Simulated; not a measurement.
# A sublattice moved along a line in Hf$_{2}$N

These are results of an electronic-structure code, DFT PBEsol, scalar-relativistic, plane waves, PAW, not measurements. The runs took a 420 eV cutoff, a Γ-centred 10×10×14 mesh and Gaussian smearing (0.15 eV). Spin–orbit coupling is left out, which can shift energies with elements as heavy as these. No spin polarisation. Energies are free energies at this smearing, counted from the undisturbed cell; pressure is positive in compression.

Reference structure (relaxed at this level; it needn't be the usual structure):

```xyz
6
Lattice="5.2955 0.0000 0.0000 0.0000 5.2955 0.0000 0.0000 0.0000 3.2274" Properties=species:S:1:pos:R:3 pbc="T T T"
Hf    1.5646    1.5646    0.0000
Hf    3.7309    3.7309    0.0000
Hf    4.2124    1.0831    1.6137
Hf    1.0831    4.2124    1.6137
N     0.0000    0.0000    0.0000
N     2.6478    2.6478    1.6137
```

Every Hf atom is moved by x along the Cartesian unit vector (-0.707, -0.707, 0.000); the cell and all other atoms stay fixed. The cell is metallic on the mesh throughout.

| x (Å) | ΔE (meV/cell) | force along x on the moved atoms (eV/Å) | pressure (GPa) |
| --- | --- | --- | --- |
| -0.1000 | 128.3 | 2.58 | 0.7 |
| -0.0500 | 31.9 | 1.28 | 0.2 |
| 0.0000 | 0.0 | 0.00 | 0.0 |
| 0.0750 | 72.0 | -1.93 | 0.4 |

Time and hardware: 4 of the runs behind this (PBEsol single point; inputs of 6 atoms) took 22 to 62 s of wall time each, on 1 to 2 threads of AMD EPYC 9R45 (Zen 5) or Intel Xeon Platinum 8488C (Sapphire Rapids). The hosts were shared, so the times are rough. The program was a development build.
